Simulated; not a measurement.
Take a crystal in which Rb has been replaced by Cs on all its sites, with the cell rescaled by a rough guess (in some cases also distorted within its space group) and nothing relaxed:

```
Cs H
1.0
     0.00000    3.24743    3.24743
     3.24743    0.00000    3.24743
     3.24743    3.24743    0.00000
Cs H
1 1
Direct
  0.00000 0.00000 0.00000
  0.50000 0.50000 0.50000
```

Method: DFT PBEsol, scalar-relativistic, plane waves, PAW.

Settings: cutoff 420 eV, Γ-centred mesh 8×8×8 on the computed 2-atom cell, Gaussian smearing of 0.02 eV; no spin polarisation.

**Question.** Will this cell want to expand or contract, and how hard?

**Answer.** The pressure is -0.9 GPa (positive in compression), so the cell would contract.

**Question.** Is it a metal on this mesh?

**Answer.** No: the gap is 2.21 eV, the least direct gap 2.21 eV.

**Question.** What is its energy against the elements in their standard states?

**Answer.** -0.187 eV/atom at this unrelaxed geometry, with the elements in the same functional.

Spin-orbit coupling is left out, which matters for the bands of heavy elements.

Run times: 3 timed runs behind this took 1.7 to 3.8 s of wall time each, on 1 to 4 threads (processor not recorded). Among them: PBEsol single point, 1.9 s on one thread. The program was a development build.
